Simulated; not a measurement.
Runs of the unnamed code on HgS. It takes space group F-43m (No. 216, cubic). The conventional cell has a = 5.852 Å, b = 5.852 Å, c = 5.852 Å, α = 90.00°, β = 90.00°, γ = 90.00°. Hg (site symmetry -43m) has 4 S at 2.53 Å as nearest neighbours. S (site symmetry -43m) is surrounded by 4 Hg at 2.53 Å. Measurements of this composition are mostly on another form, of space group No. 152.

```tsv
task	level	cell	cutoff (eV)	smearing	pressure (GPa)	relaxed volume (Å³/atom)
band structure	RPBE	as given	248	fermi-dirac 0.05 eV	6.5	-
single point	LDA	the cell as VASP's run set it	249	gaussian 0.05 eV	-1.3	-
relaxation of cell and atoms	RPBE+D3(BJ)	relaxed	-	fermi-dirac 0.05 eV	0.0	(a)
band structure	r2SCAN	as given	249	fermi-dirac 0.05 eV	2.5	-
relaxation of cell and atoms	PBEsol+D4	relaxed	-	fermi-dirac 0.05 eV	0.0	(b)
```

Alike in all rows: potentials or basis all-electron LAPW, scalar-relativistic; no spin polarisation; k mesh 8 × 8 × 8; basis error allowed 0.001 eV/atom.

Problem. Fill in the values left out.

Solution. (a) 23.90; (b) 24.89.

Runs at the PBE level aren't shown here.

Run times: 5 timed runs behind this (inputs of 2 atoms) needed 15 to 33 s of wall time each (median 24 s), on one thread of Arm Neoverse V2 or Intel Xeon at 2.7 GHz. The hosts were shared with other jobs. The unnamed code was a development build.
